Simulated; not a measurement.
## TiSi: energy along a strain

TiSi, Amm2, a = 3.799 Å, b = 3.613 Å, c = 4.279 Å (as given, not relaxed at this level: -4.4 GPa, forces to 0.04 eV/Å). The structure is a Materials Project entry; whether it is the stable form wasn't checked. The program: PBEsol, PAW, 420 eV, Γ-centred 12×18×18 mesh on 2 atoms, Gaussian smearing 0.15 eV; no spin polarisation. Cell vectors (Å): 3.799 0.000 0.000; 0.000 1.807 2.139; 0.000 -1.807 2.139. The cell is strained by x per cent times the pattern (1 1 0 0 0 0) in the order xx yy zz yz xz xy (engineering shears), with fractional coordinates held. y is the free energy over the start, V0 = 14.684 Å³/atom.

```
x (%) y (meV/atom)
-4.00         28.09
-3.00          9.36
-2.00         -1.10
-1.00             ?
 0.00          0.00
 1.00         10.30
 2.00         26.32
 3.00         47.51
 3.50         59.88
 4.00         73.36
```

**Question.** Fit y = c1 x + c2 x² + c3 x³ to the other rows, get the stiffness along the pattern, and predict the missing energy.

**Answer.** Least squares on the rows shown. y = 7.2516 x + 3.1666 x² − 0.099602 x³. The clamped-ion stiffness p·C·p = 2 × 31.67 eV × 160.2 / 14.684 Å³ = 691 GPa (second derivative at the start, which stands under stress). At x = -1.00 the fit asked for gives -3.99 meV/atom. The run gave -4.01 meV/atom, so the fit is 0.02 meV/atom too high, within the rms miss on the fitted rows (0.05 meV/atom).

Timing: 10 of the runs behind this (PBEsol single point; inputs of 2 atoms) took 9.2 to 26 s of wall time each (median 11 s), on one thread of AMD EPYC 7R43 (Zen 3) or Intel Xeon 6975P-C (Granite Rapids). Launch command: `dft run input.yaml --threads 1 --pin off --max-ram 2560MiB --backend cpu --events-out ev --progress --plain --runs-dir out`. The hosts were shared, and the program was a development build.
